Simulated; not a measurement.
# PaO2: how well frozen cores do

The same cell of PaO2 is computed with all-electron LAPW, PAW on the default files and all-electron PAW on datasets made for the crystal, to set the results side by side.

Method: DFT PBE, scalar-relativistic.

### Step 1. The structure to begin with

The structure is cubic, space group Fm-3m (No. 225). The conventional cell has a = 5.505 Å, b = 5.505 Å, c = 5.505 Å, α = 90.00°, β = 90.00°, γ = 90.00°. Around Pa (site symmetry m-3m) lie 8 O at 2.38 Å. O (site symmetry -43m) is surrounded by 4 Pa at 2.38 Å.

Structure file:

```cif
data_structure
_symmetry_space_group_name_H-M 'Fm-3m'
_symmetry_Int_Tables_number 225
_cell_length_a 5.5050
_cell_length_b 5.5050
_cell_length_c 5.5050
_cell_angle_alpha 90.000
_cell_angle_beta 90.000
_cell_angle_gamma 90.000
_cell_volume 166.83
loop_
_atom_site_label
_atom_site_type_symbol
_atom_site_symmetry_multiplicity
_atom_site_Wyckoff_symbol
_atom_site_fract_x
_atom_site_fract_y
_atom_site_fract_z
_atom_site_occupancy
Pa1 Pa 4 a 0.00000 0.00000 0.00000 1
O1 O 8 c 0.25000 0.75000 0.75000 1
```

The file gives the conventional cell by its symmetry; the runs use the cell typed in the input.

The geometry is a database entry used as it stands. It may stem from high pressure or temperature, or be incomplete, so it serves as a test cell.

Atoms are numbered in the order of the input: Pa1, O2, O3.

### Step 2. All-electron LAPW

The input, input.yaml:

```yaml
crystal:
  lattice:
    - [0.0, 2.7525, 2.7525]
    - [2.7525, 0.0, 2.7525]
    - [2.7525, 2.7525, 0.0]
  atoms:
    - { symbol: Pa, position: [0.0, 0.0, 0.0] }
    - { symbol: O, position: [0.25, 0.25, 0.25] }
    - { symbol: O, position: [0.75, 0.75, 0.75] }
kpoints:
  mp_grid: { grid: [9, 9, 9] }
  band_path:
    path:
      - [0.0, 0.0, 0.0]
      - [0.5, 0.0, 0.5]
      - [0.625, 0.25, 0.625]
      - [0.375, 0.375, 0.75]
      - [0.0, 0.0, 0.0]
      - [0.5, 0.5, 0.5]
      - [0.5, 0.25, 0.75]
      - [0.5, 0.0, 0.5]
    npoints: 8
scf:
  occupations: { method: fermi_dirac, width: 0.01 }
hamiltonian:
  xc: pbe
  pseudopotentials: { kind: all_electron, lapw: { basis_error: 0.001 } }
output:
  forces: true
  stress: true
  eigenvalues: true
  populations: true
  dos: { projected: true, de: 0.2, e_range: [-14, 8] }
```

Output:

```text
Pa: projections on atomic orbitals take those of the free atom 1s2 2s2 2p6 3s2 3p6 3d10 4s2 4p6 4d10 4f14 5s2 5p6 5d10 5f2 6s2 6p6 6d1 7s2, of charge +0.00 (hamiltonian.pseudopotentials.projection_atoms)
O: projections on atomic orbitals take those of the free atom 1s2 2s2 2p4, of charge +0.00 (hamiltonian.pseudopotentials.projection_atoms)
LAPW: plane waves up to 9.059 Å⁻¹, error target 1.0e-3 eV per atom; small_component_spin mean_spin; O in spheres of 1.035 Å, 8 of its electrons in bands, Dirac shells []; Pa in spheres of 1.348 Å, 45 of its electrons in bands, Dirac shells []
band count auto-derived: 40 (N_el = 61.0; filled up to band 31; 37 by the electrons, moments and atoms)
Engine: dft
Pseudopotentials: kind: all_electron
Pseudopotential: Pa, LAPW, valence charge 45, Koelling and Harmon's equation, gaussian nucleus
Pseudopotential: O, LAPW, valence charge 8, Koelling and Harmon's equation, gaussian nucleus
Functional definition: PBE
  parameter kappa = 0.804
  parameter beta = 0.06672455060314922
  exchange = pbe_x(kappa = kappa, mu = beta*pi^2/3)
  correlation = pbe_c(beta = beta)
Crystal: 3 atoms, lattice volume = 41.707 Å³
Basis set: ecut = 312.69938181255424 eV, 531 PW (Γ), exchange–correlation at level 2
Bands: 40, of which v1, the nominal top of the filled ones, is band 31 counted from 1 (30 counted from 0)
Symmetry: 48 space group operations
Space group: Fm-3m (ITA 225), of the structure as read, at distance tolerance 3.5e-5 Å
k-points: 35 of 729
Non-local potential: Pa, projectors of the file, none
Non-local potential: O, projectors of the file, none
Initial density: superposition of atomic densities (chi_scale 0.1, normalization cell, long waves kept (reshape's long-wave potential 0.00 eV rms))
Initial wavefunctions: plane waves of lowest kinetic energy (no species holds an atomic orbital)
Functional: x = pbe(κ = 0.804, μ = 0.2195149727645171), c = pbe(β = 0.06672455060314922)
iter 1 solved again at ethr=1.69e-2 eV; its pass at ethr=1.00e-1 eV (dr2=1.03e1 eV) is discarded
SCF iter   1: F=—  HF=-744007.461170 eV  |F-HF|=—  |Δ(HF+E_count)|=         —  Δρ=1.34e-1  dr2=1.03e1  ethr=1.69e-2  ⟨swp⟩=2.0  Hψ=7990  notcnv=0
preconditioner: auto → none  [insulator: Δε(μ)=0.145 eV  Ē_g=16.315 eV  σ=0.010 eV  W_gap=0.96  n_scr=14 (ndim 8)  ℏωp=27.6 eV  f_vac=0.033  D(μ)=0.40/eV (n_scr^D=0)  ε∞_Penn≈3.9]
SCF iter   2: F=—  HF=-744011.541114 eV  |F-HF|=—  |Δ(HF+E_count)|=    4.08e0  Δρ=2.66e-1  dr2=4.53e1  ethr=1.69e-2  ⟨swp⟩=3.0  Hψ=4127  notcnv=0  recentre
preconditioner: auto → LDOS  [metal: Δε(μ)=0.013 eV  Ē_g=11.141 eV  σ=0.010 eV  W_gap=0.30  n_scr=14 (ndim 8)  ℏωp=27.6 eV  f_vac=0.054  D(μ)=10.90/eV (n_scr^D=258)  β→1.0]
SCF iter   3: F=—  HF=-744002.267283 eV  |F-HF|=—  |Δ(HF+E_count)|=    9.27e0  Δρ=6.71e-2  dr2=2.65e0  ethr=1.69e-2  ⟨swp⟩=2.9  Hψ=3963  notcnv=0
iter 4 solved again at ethr=1.92e-4 eV; its pass at ethr=4.35e-3 eV (dr2=1.17e-1 eV) is discarded
SCF iter   4: F=—  HF=-744001.054215 eV  |F-HF|=—  |Δ(HF+E_count)|=    1.21e0  Δρ=1.38e-2  dr2=1.17e-1  ethr=1.92e-4  ⟨swp⟩=2.0  Hψ=7151  notcnv=0
SCF iter   5: F=—  HF=-744001.077306 eV  |F-HF|=—  |Δ(HF+E_count)|=         —  Δρ=1.39e-2  dr2=1.21e-1  ethr=1.91e-4  ⟨swp⟩=3.0  Hψ=4533  notcnv=0
the basis was enlarged: its passes take 905.6 KiB over the memory plan, 1 of 1 planned eigensolver slots
SCF iter   6: F=—  HF=-744001.026461 eV  |F-HF|=—  |Δ(HF+E_count)|=   5.08e-2  Δρ=1.88e-3  dr2=2.48e-3  ethr=1.91e-4  ⟨swp⟩=2.0  Hψ=4070  notcnv=0
SCF iter   7: F=—  HF=-744001.026429 eV  |F-HF|=—  |Δ(HF+E_count)|=   3.22e-5  Δρ=2.35e-3  dr2=3.61e-3  ethr=4.07e-6  ⟨swp⟩=2.0  Hψ=4090  notcnv=0
SCF iter   8: F=—  HF=-744001.025082 eV  |F-HF|=—  |Δ(HF+E_count)|=   1.35e-3  Δρ=1.26e-3  dr2=1.02e-3  ethr=4.07e-6  ⟨swp⟩=2.0  Hψ=4126  notcnv=0
SCF iter   9: F=—  HF=-744001.024632 eV  |F-HF|=—  |Δ(HF+E_count)|=   4.49e-4  Δρ=1.77e-4  dr2=2.01e-5  ethr=1.67e-6  ⟨swp⟩=2.0  Hψ=4080  notcnv=0
SCF iter  10: F=—  HF=-744001.024623 eV  |F-HF|=—  |Δ(HF+E_count)|=   8.81e-6  Δρ=2.19e-5  dr2=2.75e-7  ethr=3.30e-8  ⟨swp⟩=2.0  Hψ=4045  notcnv=0
SCF iter  11: F=-744001.024623 eV  HF=-744001.024623 eV  |F-HF|=3.49e-10  |Δ(HF+E_count)|=   3.17e-8  Δρ=7.26e-7  dr2=1.68e-10  ethr=4.50e-10  ⟨swp⟩=2.9  Hψ=4105  notcnv=0
SCF 1 converged in 11 iterations: F = -744001.024623 eV  dr2 = 1.68e-10
NSCF: frozen V_eff on 57 k-points
SCF converged after 11 iterations
Free energy (F): -744001.024623 eV
Harris-Foulkes:  -744001.024623 eV  (|F-HF|=3.49e-10)
Internal energy: -744001.024322 eV  (E = F + TS)
E sigma→0 (E₀):  -744001.024472 eV
Entropy (-TS):   -0.000302 eV (-0.101 meV/atom)
Fermi energy:    20.047007 eV
--- Per-component energies (eV) ---
  E_band       = -8685.392688
  E_kinetic    = 891890.030578
  E_xc         = -13154.969300
  E_electrostatic = -1622736.085600  (all electrons and nuclei)
  E_smearing   = -0.000302  (= −TS)
  E_closure    = 0.000000  (closes the sum)
  E_atoms      = -743971.995166  (free atoms, spherical and without spin; not in F)
  Σ components = -744001.024623   (vs F -744001.024623, Δ=0.00e0)
  Basis errors (estimates in eV, not in F): energy 3.7e-4 per atom: plane waves 3.3e-4 (1.8e-4 summed), levels above the bands 1.6e-249, relativity 2.2e-8, radial functions 4.3e-5, core shells 4.3e-9; eigenvalues (radial functions only) 3.7e-6; not estimated: angular momenta, meshes, grids; target (lapw.basis_error) 1.0e-3; muffin-tin radii O 1.035 Å, Pa 1.348 Å
--- Forces (eV/Å), atoms counted from 1 ---
  atom   1  Pa     0.00000000    -0.00000000     0.00000000
  atom   2  O      0.00000000    -0.00000000     0.00000000
  atom   3  O     -0.00000000    -0.00000000     0.00000000
  max |Σ_I F_I| component: 6.94e-18 eV/Å
--- Stress (GPa, compression-positive) ---
       -5.346203      -0.000000      -0.000000
       -0.000000      -5.346203       0.000000
       -0.000000       0.000000      -5.346203
  P = ⅓ Tr σ = -5.3462 GPa (-53.462 kbar)
--- Band table (eV; the first three rows and the last of 35) ---
  k-point 0: bands = ["-487.5491", "-487.5491", "-327.2660", "-327.2660", "-327.2660", "-327.2643", "-327.2556", "-327.2556", "-327.2556", "-272.2412", "-174.9286", "-174.9286", "-174.9286", "-71.1216", "-71.1216", "-71.1216", "-71.0553", "-71.0553", "-22.7034", "-0.5701", "0.5798", "1.0761", "1.0761", "1.0761", "12.1882", "12.1882", "12.1882", "15.3316", "15.3316", "15.3316", "20.8423", "20.8423", "20.8423", "21.3322", "21.5640", "21.5640", "21.5640", "21.8136", "22.3420", "22.3420"]
  k-point 1: bands = ["-487.5491", "-487.5491", "-327.2660", "-327.2660", "-327.2660", "-327.2643", "-327.2556", "-327.2556", "-327.2556", "-272.2412", "-174.9286", "-174.9286", "-174.9286", "-71.1216", "-71.1216", "-71.1216", "-71.0553", "-71.0553", "-22.6928", "-1.0147", "0.4860", "1.0458", "1.0458", "1.5692", "12.3003", "12.3003", "12.4928", "15.1683", "15.2914", "15.2914", "20.7649", "20.7649", "20.8457", "21.3218", "21.4049", "21.4707", "21.4707", "22.2784", "22.5824", "22.5824"]
  k-point 2: bands = ["-487.5491", "-487.5491", "-327.2660", "-327.2660", "-327.2660", "-327.2643", "-327.2556", "-327.2556", "-327.2556", "-272.2412", "-174.9286", "-174.9286", "-174.9286", "-71.1216", "-71.1216", "-71.1216", "-71.0553", "-71.0553", "-22.6657", "-1.7117", "0.2326", "0.9707", "0.9707", "2.4338", "12.5760", "12.5760", "13.2511", "14.8563", "15.2142", "15.2142", "20.6108", "20.6108", "20.8542", "20.9040", "21.4081", "21.4081", "21.4327", "22.9349", "22.9349", "23.2866"]
  k-point 34: bands = ["-487.5491", "-487.5491", "-327.2660", "-327.2660", "-327.2660", "-327.2643", "-327.2556", "-327.2556", "-327.2556", "-272.2412", "-174.9286", "-174.9286", "-174.9286", "-71.1216", "-71.1215", "-71.1214", "-71.0553", "-71.0553", "-22.5830", "-2.2636", "-1.8707", "0.4715", "2.7213", "3.2684", "12.7656", "13.8858", "14.6739", "15.0067", "15.1091", "15.5539", "19.8867", "20.4322", "20.4662", "20.7917", "20.9084", "20.9957", "21.9075", "22.8248", "23.9592", "25.4134"]
--- Löwdin populations: 3 sites ---
  site symbol       q [e]
     0     Pa     90.1507
     1      O      8.4004
     2      O      8.4004
  spilling = 0.000453 (of n_electrons = 107.000000)
```

Wall time 17 s (1 thread, shared host).

This run gives: pressure -5.35 GPa; no gap.

At the corners of the path (eV, zero at the Fermi level):

```
point  band 28  band 29  band 30  band 31  band 32  band 33  band 34
    Γ    -4.72    -4.72    -4.72     0.80     0.80     0.80     1.29
    X    -4.86    -4.86    -4.77    -0.06     0.31     0.31     0.79
    U    -5.24    -4.91    -4.35    -0.13     0.30     0.40     0.72
    K    -5.24    -4.91    -4.35    -0.13     0.30     0.40     0.72
    Γ    -4.72    -4.72    -4.72     0.80     0.80     0.80     1.29
    L    -5.28    -4.83    -4.83    -0.27     0.41     0.41     0.82
    W    -5.06    -4.89    -4.73    -0.17     0.40     0.40     0.81
    X    -4.86    -4.86    -4.77    -0.06     0.31     0.31     0.79
```

States per cell, counted by energy window (eV from the Fermi level, on a grid of 0.20 eV):

| from | to | total | Pa 5f | O 2p | Pa 6d |
| --- | --- | --- | --- | --- | --- |
| -9 | -8 | 0.00 | 0.00 | 0.00 | 0.00 |
| -8 | -7 | 1.29 | 0.03 | 0.88 | 0.30 |
| -7 | -6 | 3.50 | 0.14 | 2.50 | 0.67 |
| -6 | -5 | 3.01 | 0.29 | 2.30 | 0.26 |
| -5 | -4 | 4.15 | 0.45 | 3.41 | 0.13 |
| -4 | -3 | 0.05 | 0.00 | 0.05 | 0.00 |
| -3 | -2 | 0.00 | 0.00 | 0.00 | 0.00 |
| -2 | -1 | 0.00 | 0.00 | 0.00 | 0.00 |
| -1 | 0 | 0.70 | 0.59 | 0.02 | 0.08 |
| 0 | 1 | 7.45 | 7.03 | 0.19 | 0.17 |
| 1 | 2 | 5.86 | 4.97 | 0.58 | 0.14 |
| 2 | 3 | 1.93 | 0.26 | 0.34 | 1.21 |
| 3 | 4 | 1.72 | 0.05 | 0.13 | 1.39 |
| 4 | 5 | 0.90 | 0.01 | 0.04 | 0.60 |

### Step 3. PAW on the default files

Edit input.yaml of step 2 so:

```diff
@@ -26,3 +26,3 @@
   xc: pbe
-  pseudopotentials: { kind: all_electron, lapw: { basis_error: 0.001 } }
+  pseudopotentials: { kind: paw }
 output:
@@ -31,3 +31,5 @@
   eigenvalues: true
+  efg: { contact_densities: true }
   populations: true
+  bader: true
   dos: { projected: true, de: 0.2, e_range: [-14, 8] }
```

Output:

```text
Pa: projections on atomic orbitals take those of the free atom [Xe 4f14 5d10] 5f2 6s2 6p6 6d1 7s2, of charge +0.00 (hamiltonian.pseudopotentials.projection_atoms); the dataset's partial waves leave at most 6.5e-5 of an orbital's norm unspanned inside its sphere
band count auto-derived: 22 (N_el = 25.0; filled up to band 13; 17 by the electrons, moments and atoms)
Pa: output.efg is read without spin–orbit coupling, which moves field gradients at and beside such atoms by some per cent and up to a factor of two; PAW files take it under magnetization.noncollinear and magnetization.spin_orbit
[... 1 set-up line as earlier in the session ...]
Pseudopotentials: kind: paw
Pseudopotential: Pa, paw, valence charge 13, recommended cutoff 420 eV (normal)
Pseudopotential: O, paw, valence charge 6, recommended cutoff 420 eV (normal)
[... 5 set-up lines as earlier in the session ...]
Crystal: 3 atoms, lattice volume = 41.707 Å³
Basis set: ecut = 420 eV, 869 PW (Γ), exchange–correlation on 54×54×54 points (8 copies of the dense FFT grid, shifted against one another)
Bands: 22, of which v1, the nominal top of the filled ones, is band 13 counted from 1 (12 counted from 0)
[... 2 set-up lines as earlier in the session ...]
k-points: 35 of 729
Non-local potential: Pa, projectors of the file, l = 0: 3, l = 1: 2, l = 2: 2, l = 3: 3
Non-local potential: O, projectors of the file, l = 0: 2, l = 1: 2, l = 2: 1
PAW form: soft (Blöchl's): semilocal exchange-correlation on the pseudo side does not see the compensation charge
PAW one-centre angular grid: Pa, 590 points (default); XC on 64 Gauss nodes
PAW one-centre angular grid: O, 110 points (default); XC on 64 Gauss nodes
Initial density: superposition of atomic densities (neutral atoms: chi_scale 0, normalization atom), corrected by the library's trained network
Initial wavefunctions: pseudopotential atomic-orbital guess
[... 1 set-up line as earlier in the session ...]
SCF iter   1: F=—  HF=-14788.384720 eV  |F-HF|=—  |Δ(HF+E_count)|=         —  Δρ=8.83e-3  dr2=8.54e-3  ethr=1.77e-3  ⟨swp⟩=6.0  Hψ=3385  notcnv=0
preconditioner: auto → none  [insulator: Δε(μ)=0.064 eV  Ē_g=13.269 eV  σ=0.010 eV  W_gap=0.79  n_scr=14 (ndim 8)  ℏωp=27.6 eV  f_vac=0.000  D(μ)=0.79/eV (n_scr^D=0)  ε∞_Penn≈5.3]
SCF iter   2: F=—  HF=-14788.391774 eV  |F-HF|=—  |Δ(HF+E_count)|=   7.05e-3  Δρ=4.52e-3  dr2=1.96e-3  ethr=3.42e-5  ⟨swp⟩=2.1  Hψ=1418  notcnv=0  defer=64
SCF iter   3: F=—  HF=-14788.394283 eV  |F-HF|=—  |Δ(HF+E_count)|=   2.51e-3  Δρ=5.35e-4  dr2=7.10e-5  ethr=7.83e-6  ⟨swp⟩=3.0  Hψ=1371  notcnv=0  defer=64
SCF iter   4: F=—  HF=-14788.394228 eV  |F-HF|=—  |Δ(HF+E_count)|=   5.45e-5  Δρ=6.33e-5  dr2=8.42e-7  ethr=2.84e-7  ⟨swp⟩=2.1  Hψ=1092  notcnv=0  defer=64
iter 5 did not close the SCF: its close was put off for the readings that it lacked (scf_convergence_deferred on its scf_iter line)
SCF iter   5: F=-14788.394228 eV  HF=-14788.394228 eV  |F-HF|=2.20e-10  |Δ(HF+E_count)|=   1.92e-7  Δρ=8.31e-6  dr2=1.20e-8  ethr=3.37e-9  ⟨swp⟩=2.1  Hψ=978  notcnv=0  defer=64
SCF iter   6: F=-14788.394228 eV  HF=-14788.394228 eV  |F-HF|=7.46e-11  |Δ(HF+E_count)|=   3.68e-9  Δρ=8.31e-7  dr2=9.56e-11  ethr=4.81e-11  ⟨swp⟩=6.0  Hψ=2967  notcnv=0
SCF 1 converged in 6 iterations: F = -14788.394228 eV  dr2 = 9.56e-11
NSCF: frozen V_eff on 57 k-points
SCF converged after 6 iterations
Free energy (F): -14788.394228 eV
Harris-Foulkes:  -14788.394228 eV  (|F-HF|=7.46e-11)
Internal energy: -14788.393924 eV  (E = F + TS)
E sigma→0 (E₀):  -14788.394076 eV
Entropy (-TS):   -0.000304 eV (-0.101 meV/atom)
Fermi energy:    15.928389 eV
--- Per-component energies (eV) ---
  E_band       = 48.543142
  E_kinetic    = 598.985313
  E_local      = -982.410597  (includes V_loc(G=0)·N_el)
  E_nonlocal   = 288.259311
  E_hartree    = 342.816693
  E_xc         = -382.887701
  E_vxc        = -366.737542  (∫ρ·V_xc dr)
  E_paw        = -12778.178145  (= ΣΔE_a)
  E_vpaw       = -175.191684  (= ΣTr[D̂ρ^β])
  E_aug_tail   = 0.004860  (compensation charges beyond the density's cutoff)
  E_ewald      = -1874.983658
  E_smearing   = -0.000304  (= −TS)
  E_closure    = 0.000000  (closes the sum)
  Σ components = -14788.394228   (vs F -14788.394228, Δ=0.00e0)
--- Forces (eV/Å), atoms counted from 1 ---
  atom   1  Pa    -0.00000000     0.00000000    -0.00000000
  atom   2  O      0.00000000     0.00000000    -0.00000000
  atom   3  O     -0.00000000    -0.00000000     0.00000000
  max |Σ_I F_I| component: 1.85e-17 eV/Å
--- Stress (GPa, compression-positive) ---
       -5.324585       0.000000       0.000000
        0.000000      -5.324585      -0.000000
        0.000000      -0.000000      -5.324585
  P = ⅓ Tr σ = -5.3246 GPa (-53.246 kbar)
--- PAW observables at the nuclei: V_zz in 10²¹ V/m², potentials from the cell's mean, atoms counted from 1 ---
  atom   1  Pa V_zz =    +0.000000   η = 0.0000   by run symmetry: forbidden
            electrostatic potential = -20815.608020 V   contact ρ = 33737869.086911 e/Å³
  atom   2  O  V_zz =    +0.000000   η = 0.0000   by run symmetry: forbidden
            electrostatic potential = -632.212797 V   contact ρ = 2157.759189 e/Å³
  atom   3  O  V_zz =    +0.000000   η = 0.0000   by run symmetry: forbidden
            electrostatic potential = -632.212797 V   contact ρ = 2157.759189 e/Å³
--- Band table (eV; the first three rows and the last of 35) ---
  k-point 0: bands = ["-26.8228", "-4.6877", "-3.5366", "-3.0396", "-3.0396", "-3.0396", "8.0715", "8.0715", "8.0715", "11.2142", "11.2142", "11.2142", "16.7191", "16.7191", "16.7191", "17.2077", "17.4432", "17.4432", "17.4432", "17.6972", "18.2311", "18.2311"]
  k-point 1: bands = ["-26.8122", "-5.1319", "-3.6304", "-3.0699", "-3.0699", "-2.5469", "8.1840", "8.1840", "8.3767", "11.0514", "11.1745", "11.1745", "16.6425", "16.6425", "16.7224", "17.1986", "17.2833", "17.3503", "17.3503", "18.1620", "18.4700", "18.4700"]
  k-point 2: bands = ["-26.7851", "-5.8286", "-3.8844", "-3.1450", "-3.1450", "-1.6830", "8.4599", "8.4599", "9.1346", "10.7396", "11.0977", "11.0977", "16.4896", "16.4896", "16.7309", "16.7841", "17.2871", "17.2871", "17.3089", "18.8210", "18.8210", "19.1704"]
  k-point 34: bands = ["-26.7023", "-6.3807", "-5.9878", "-3.6447", "-1.3960", "-0.8491", "8.6497", "9.7691", "10.5575", "10.8902", "10.9928", "11.4373", "15.7695", "16.3119", "16.3461", "16.6710", "16.7872", "16.8736", "17.7857", "18.7078", "19.8416", "21.2998"]
--- Löwdin populations: 3 sites ---
  site symbol       q [e]
     0     Pa     12.1501
     1      O      6.3923
     2      O      6.3923
  spilling = 0.002611 (of n_electrons = 25.000000)
--- Bader charges: 3 sites ---
  site symbol  charge [e]  shift [e]
     0     Pa      2.6045     0.0000
     1      O     -1.3023     0.0000
     2      O     -1.3023     0.0000
  estimated error of the sums over rays = 2.3e-4 e
```

It took 15 s on 1 thread, shared host.

Read from it: pressure -5.32 GPa; no gap.

| atom | Bader charge (e) | basin volume (Å³) |
| --- | --- | --- |
| Pa1 | +2.60 | 16.89 |
| O2 | -1.30 | 12.41 |

(Part 1 of 2 ends here.)
